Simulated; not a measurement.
# Li₃Bi: energy along a strain

Li₃Bi, Fm-3m, a = 6.691 Å (as given, not relaxed at this level: -0.5 GPa). The structure is a Materials Project entry; whether it is the stable form wasn't checked. The program: PBEsol, PAW, 420 eV, Γ-centred 10×10×10 mesh on 4 atoms, Gaussian smearing 0.03 eV; no spin polarisation. Cell vectors (Å): 0.000 3.345 3.345; 3.345 0.000 3.345; 3.345 3.345 0.000. The cell is strained by x per cent times the pattern (0 0 1 0 0 0) in the order xx yy zz yz xz xy (engineering shears), with fractional coordinates held. y is the free energy over the start, V0 = 18.722 Å³/atom.

```tsv
x (%)	y (meV/atom)
-4.00	1.67
-3.00	0.45
-2.00	-0.21
0.00	0.00
1.00	?
3.00	3.65
4.00	5.65
```

Fit y = c1 x + c2 x² + c3 x³ to the other rows, get the stiffness along the pattern, and predict the missing energy.

Least squares on the rows shown. y = 0.5812 x + 0.2285 x² − 0.005239 x³. The clamped-ion stiffness p·C·p = 2 × 2.285 eV × 160.2 / 18.722 Å³ = 39 GPa, which is C33 in these axes (C11 of the cubic crystal) (second derivative at the start, which stands under stress). At x = 1.00 the fit asked for gives 0.80 meV/atom. The run gave 0.80 meV/atom, the same to the digits shown.

Spin–orbit coupling is left out, which can shift energies with elements as heavy as these.

Run times: 7 of the runs behind this (PBEsol single point; inputs of 4 atoms) needed 3.5 to 9 s of wall time each (median 7 s), on one thread (processor not recorded). The program was a development build.
